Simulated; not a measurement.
Calculated electric field gradients for NaLiV2O6

The cell is a computed structure from the Materials Project (it need not be an observed phase), taken as it stands.

```cif
data_NaLiV2O6
_symmetry_space_group_name_H-M 'C2/c'
_symmetry_Int_Tables_number 15
_cell_length_a 10.7453
_cell_length_b 9.9418
_cell_length_c 5.9383
_cell_angle_alpha 90.000
_cell_angle_beta 113.144
_cell_angle_gamma 90.000
loop_
_atom_site_label
_atom_site_type_symbol
_atom_site_symmetry_multiplicity
_atom_site_Wyckoff_symbol
_atom_site_fract_x
_atom_site_fract_y
_atom_site_fract_z
Na Na 4 e 0.5000 0.4017 0.7500
Li Li 4 e 0.5000 0.2739 0.2500
V V 8 f 0.2981 0.0899 0.7973
O9 O 8 f 0.1274 0.1053 0.6781
O13 O 8 f 0.3747 0.2392 0.8825
O17 O 8 f 0.3487 0.0147 0.5675
```

One atom of each set is listed; the run and its k-mesh use a cell of 20 atoms with edges of 7.32, 7.32, 5.94 Å.

All values are calculated (DFT, r2SCAN, plane waves and PAW, scalar-relativistic, 500 eV cutoff, Γ-centred 4×4×5 k-points, Fermi–Dirac smearing 0.02 eV), not measured.

Conventions: |V_zz| ≥ |V_yy| ≥ |V_xx|, η = (V_xx − V_yy)/V_zz, C_Q = eQV_zz/h.

²³Na: I = 3/2, Q = 104.0 mb; 7Li: I = 3/2, Q = -40.10 mb; ⁵¹V: I = 7/2, Q = -52.00 mb; O-17: I = 5/2, Q = -25.58 mb. Nuclear quadrupole moments: year-2017 set (Pyykkö).

```tsv
site	atoms	first shell	V_zz (10²¹ V/m²)	η	C_Q (MHz)
Na	2	6 O at 2.37–2.57 Å	-0.67	0.43	-1.68
Li	2	4 O at 1.99–2.09 Å; also 2 O at 3.27 Å	0.14	0.28	-0.140
V	4	4 O at 1.68–1.82 Å	-3.76	0.24	4.73
O9	4	1 V at 1.69 Å, 1 Li at 1.99 Å, angle 134°; also 2 Na at 2.37–2.57 Å	-3.03	0.16	1.88
O13	4	1 V at 1.68 Å, 1 Li at 2.09 Å, angle 120°; also 1 Na at 2.42 Å	-2.48	0.15	1.54
O17	4	2 V at 1.81–1.82 Å, angle 146°; also 1 Li at 3.27 Å	4.42	0.35	-2.74
```

At O17 V_zz runs parallel to the line that joins its two neighbours (within 4°).

At this cell the r2SCAN pressure is -7 GPa, so with r2SCAN the cell would shrink if it were relaxed. The entry's cell may itself be off. The largest force is 1.4 eV/Å, so the atoms aren't at the calculated equilibrium and relaxing them would move these values. With these PAW files V_zz is typically within 2 to 3 % of all-electron values, but misses above 10 % occur on Li.

Hardware: 1 thread of Arm Neoverse V2 (aarch64; 8 cores open to the job, memory cap 2.5 GiB, no GPU), a shared host with a load of 0.3 a core. Wall time 2.1 min, CPU time 2.1 min, peak memory 1.4 GiB.
